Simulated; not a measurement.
Na2Te (Fm-3m) from LDA to hybrids

All numbers come from an electronic-structure code. No magnetic order and no zero-point or thermal motion.

Na2Te (started from an entry of an open crystallographic database), relaxed with r2SCAN. Space group Fm-3m (No. 225), cubic; conventional cell a = 7.278 Å, 32.13 Å³ an atom. Around Na lie 4 Te at 3.15 Å; around Te lie 8 Na at 3.15 Å.

```cif
data_structure
_symmetry_space_group_name_H-M 'P 1'
_symmetry_Int_Tables_number 1
_cell_length_a 5.1464
_cell_length_b 5.1464
_cell_length_c 5.1464
_cell_angle_alpha 60.000
_cell_angle_beta 60.000
_cell_angle_gamma 60.000
_cell_volume 96.38
loop_
_atom_site_label
_atom_site_type_symbol
_atom_site_fract_x
_atom_site_fract_y
_atom_site_fract_z
_atom_site_occupancy
Na1 Na 0.25000 0.25000 0.25000 1
Na2 Na 0.75000 0.75000 0.75000 1
Te1 Te 0.00000 0.00000 0.00000 1
```

Gaps on the r2SCAN cell, each the least over its mesh and the special points:
```csv
level,k mesh,gap (eV),kind,edges,least direct gap (eV),rough cost
LDA,6×6×6,1.87,direct,Γ,1.87,2.6 core-seconds
PBE,6×6×6,2.09,direct,Γ,2.09,4 core-seconds
PBE+SOC,6×6×6,1.85,direct,Γ,1.85,15 core-seconds
r2SCAN,6×6×6,2.67,direct,Γ,2.67,5 core-seconds
r2SCANh,4×4×4,3.13,direct,Γ,3.13,110 core-seconds
HSE06,4×4×4,2.89,direct,Γ,2.89,90 core-seconds
HSE06+SOC,4×4×4,2.62,direct,Γ,2.62,6 core-minutes
DDH-PBE0,4×4×4,3.42,direct,Γ,3.42,120 core-seconds
PBE0,4×4×4,3.53,direct,Γ,3.53,90 core-seconds
Hartree-Fock,4×4×4,8.29,direct,Γ,8.29,100 core-seconds
"G0W0@PBE (287 empty bands, 120 eV, 4×4×4)",4×4×4,3.41,–,Γ (mesh),–,2.1 core-minutes
"G0W0@PBE (714 empty bands, 220 eV, 4×4×4)",4×4×4,3.47,–,Γ (mesh),–,18 core-minutes
```
PBE: smearing of 0.02 eV; the others have fixed occupations.
Wave cutoffs: 420 eV, 500 eV (r2SCAN, r2SCANh).
The G0W0 gap is PBE's gap over the path plus the quasiparticle shift read on the mesh. No extrapolation in bands, cutoff or mesh was made for G0W0.
Costs come from shared machines and give only the order; PBE's includes the band path. The runs had 2 threads of Intel(R) Xeon(R) Platinum 8488C (Sapphire Rapids), with other jobs on the host.

HSE06 gives a direct gap of 2.89 eV at Γ. Spin-orbit coupling changes the PBE gap by -0.24 eV, to 1.85 eV; at Γ the threefold valence level splits into a fourfold and a twofold level 0.76 eV apart, the fourfold one on top. Spin-orbit coupling changes the HSE06 gap by -0.26 eV, to 2.62 eV; at Γ the threefold valence level splits into a fourfold and a twofold level 0.82 eV apart, the fourfold one on top.

Taking G0W0@PBE (714 empty bands, 220 eV, 4×4×4), 3.47 eV, as the yardstick (a computed one, not at the basis limit), DDH-PBE0 comes nearest, -0.05 eV off, at about 25 times r2SCAN's cost; G0W0 itself took about 230 times r2SCAN's cost. The others: PBE0 +0.06, r2SCANh -0.34, HSE06 -0.58, r2SCAN -0.80, PBE -1.38, LDA -1.60, Hartree-Fock +4.82 eV. The yardstick's own error is a tenth of an eV or more. r2SCAN covers 73 % of the step from PBE to HSE06, while HSE06 needs about 19 times r2SCAN's cost (on a coarser mesh). Spin-orbit coupling moves the least or the direct gap by up to 0.26 eV, so it has to be included where a tenth of an eV counts. Among these functionals the gap stays direct.

r2SCAN (ground state on 6×6×6): The clamped-ion dielectric constant comes out as 3.88 in all directions. Born charges, averaged over directions: Na +0.99, Te -1.97 e. PBE (ground state on 6×6×6): The electronic dielectric tensor ε∞ is 4.32 in all directions. Born charges, averaged over directions: Na +1.01, Te -2.02 e.

Only the levels marked +SOC include spin-orbit coupling.

The meshes of the hybrids are coarse, so their gaps aren't converged to the digits shown.
